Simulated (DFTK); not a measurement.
# Cr (P6_3/mmc) in DFTK: reference runs

Aim: a first look at Cr with PBEsol, on the cell as given.

Program: DFTK 0.8.2. These are calculated values, not measurements. Logs are shortened: lines on timing, memory, paths and dates and some standing lists are left out, and cuts for length are marked.

## Step 1: Starting point

Symmetry: P6_3/mmc, No. 194, hexagonal system. Conventional cell: a = 2.714 Å, b = 2.714 Å, c = 4.410 Å, α = 90.00°, β = 90.00°, γ = 120.00°. Cr (site symmetry -6m2) is surrounded by 12 Cr at 2.71 Å.

This isn't the form of Cr at room conditions, which is bcc.

## Step 2: Single point, PBEsol, collinear spin, ferromagnetic start

Contents of run.jl:

```julia
using DFTK
using PseudoPotentialData
using Unitful, UnitfulAtomic
using LinearAlgebra, Printf
include("save.jl")
disable_threading()

# lattice vectors are the columns
lattice = austrip(1u"Å") * [         2.714         -1.357            0.0;
                      0.0   2.3503929459            0.0;
                      0.0            0.0           4.41]
symbols   = [:Cr, :Cr]
positions = [[0.6666666667, 0.3333333333, 0.75],
             [0.3333333333, 0.6666666667, 0.25]]
pseudopotentials = PseudoFamily("dojo.nc.sr.pbesol.v0_4_1.standard.upf")
elements = Dict(s => ElementPsp(s, pseudopotentials) for s in unique(symbols))
atoms    = [elements[s] for s in symbols]
magnetic_moments = [3.0, 3.0]

build_model(lattice, positions; symmetries=true) =
    model_DFT(lattice, atoms, positions;
              functionals=PBEsol(),
              magnetic_moments,
              spin_polarization=:collinear,
              temperature=austrip(0.05u"eV"),
              smearing=Smearing.FermiDirac(),
              symmetries)
Ecut  = 47.0  # hartree
kgrid = [11, 11, 6]
tol   = 1e-6
to_GPa = ustrip(uconvert(u"GPa", 1u"hartree/bohr^3"))

model = build_model(lattice, positions)
basis = PlaneWaveBasis(model; Ecut, kgrid)
display(basis)
scfres = self_consistent_field(basis;
                               tol,
                               ρ=guess_density(basis, magnetic_moments),
                               nbandsalg=AdaptiveBands(model; n_bands_converge=22))
display(scfres.energies)
@printf "Fermi level: %.6f eV\n" ustrip(auconvert(u"eV", something(scfres.εF, NaN)))
forces = compute_forces_cart(scfres)
println("Forces (eV/Å)")
for (s, f) in zip(symbols, forces)
    @printf "%-3s %12.6f %12.6f %12.6f\n" s ustrip.(auconvert.(u"eV/Å", f))...
end
stress = compute_stresses_cart(scfres)
println("Stress (GPa)")
display(round.(stress * to_GPa; digits=4))
@printf "Total moment: %.4f μB\n" sum(spin_density(scfres.ρ)) * scfres.basis.dvol
println("Levels at the first k-point (eV): ", round.(ustrip.(auconvert.(u"eV", scfres.eigenvalues[1][1:scfres.n_bands_converge])); digits=4))
save_scf!(scfres; forces, stress)
```

Potentials or basis: dojo.nc.sr.pbesol.v0_4_1.standard.upf (PBEsol).

Command:

```
$ julia --threads=1 run.jl  # save.jl only writes the numbers to a file and isn't shown; printed stress counts tension as positive; times include loading and compiling
```

What it wrote:

```text
PlaneWaveBasis discretization:

    Ecut                 : 47.0 Ha
    fft_size             : (36, 36, 54), 69984 total points
    kgrid                : MonkhorstPack([11, 11, 6])
    num.   red. kpoints  : 726
    num. irred. kpoints  : 64

    Discretized Model(gga_x_pbe_sol+gga_c_pbe_sol, 3D):
        lattice (in Bohr)    : [5.12872   , -2.56436  , 0         ]
                               [0         , 4.4416    , 0         ]
                               [0         , 0         , 8.33369   ]
        unit cell volume     : 189.84 Bohr³

        atoms                : Cr₂
        pseudopot. family    : PseudoFamily("dojo.nc.sr.pbesol.v0_4_1.standard.upf")

        num. electrons       : 28
        spin polarization    : collinear
        temperature          : 0.0018375 Ha
        smearing             : DFTK.Smearing.FermiDirac()

        terms                : Kinetic()
                               AtomicLocal()
                               AtomicNonlocal()
                               Ewald(nothing)
                               PspCorrection()
                               Hartree()
                               Xc(gga_x_pbe_sol, gga_c_pbe_sol)
                               Entropy()
n     Energy            log10(ΔE)   log10(Δρ)   Magnet   |Magn|   Diag   Δtime
---   ---------------   ---------   ---------   ------   ------   ----   ------
  1   -177.4756739354                   -0.25    3.371    3.375    5.0    24.0s
  2   -177.6476837769       -0.76       -0.56    3.103    3.105    2.1    14.3s
  3   -177.7377938288       -1.05       -1.05    2.621    2.622    3.2    18.2s
  4   -177.7472250644       -2.03       -1.45    2.373    2.375    2.1    14.9s
  5   -177.7480848478       -3.07       -1.80    2.264    2.266    2.0    13.4s
  6   -177.7481544724       -4.16       -2.25    2.185    2.186    1.6    13.3s
  7   -177.7481729946       -4.73       -2.66    2.164    2.166    1.4    11.5s
  8   -177.7481782199       -5.28       -2.97    2.153    2.155    1.9    12.4s
  9   -177.7481787344       -6.29       -2.98    2.135    2.137    1.9    12.9s
 10   -177.7481789305       -6.71       -2.98    2.119    2.121    1.3    12.6s
 11   -177.7481807074       -5.75       -3.57    2.105    2.107    1.3    11.6s
 12   -177.7481808237       -6.93       -4.52    2.097    2.099    2.3    13.8s
 13   -177.7481808254       -8.75       -4.71    2.097    2.098    3.7    17.9s
 14   -177.7481808261       -9.16       -5.35    2.096    2.098    1.6    12.5s
 15   -177.7481808261      -10.70       -5.70    2.096    2.098    2.6    14.3s
 16   -177.7481808262      -10.52       -6.48    2.096    2.098    2.2    14.2s
Energy breakdown (in Ha):
    Kinetic             76.5231424
    AtomicLocal         -136.1926740
    AtomicNonlocal      -12.9628036
    Ewald               -124.0959183
    PspCorrection       5.0893769
    Hartree             39.8688203
    Xc                  -25.9768785
    Entropy             -0.0012461

    total               -177.748180826168
Fermi level: 10.383626 eV
Forces (eV/Å)
Cr     -0.000002    -0.000001     0.000000
Cr      0.000000    -0.000003     0.000000
Stress (GPa)
3×3 StaticArraysCore.SMatrix{3, 3, Float64, 9} with indices SOneTo(3)×SOneTo(3):
 31.6577   0.0     -0.0
  0.0     31.6577  -0.0
 -0.0     -0.0     29.1458
Total moment: 2.0962 μB
Levels at the first k-point (eV): [-61.4475, -61.3574, -33.0638, -32.7056, -32.7056, -32.638, -32.638, -32.5689, 3.0882, 6.6815, 9.6154, 9.6154, 9.6711, 9.9874, 9.9874, 10.4233, 10.4233, 10.6481, 11.6774, 11.6774, 17.5804, 28.178]
```

Run time: 5.4 min. Hardware: 1 thread of AMD EPYC 9R14 (Zen 4), shared host; peak memory 2.5 GiB.

Results:

```
Free energy            : -4836.7744 eV
Pressure               : -30.8 GPa
Band gap on the k mesh : none (metal or under the smearing width)
Net moment             : 2.10 μB per cell
Absolute moment        : 2.10 μB per cell
Site moments           : Cr +1.05 μB
```

Caveat: the pressure on the cell as given is tens of GPa.
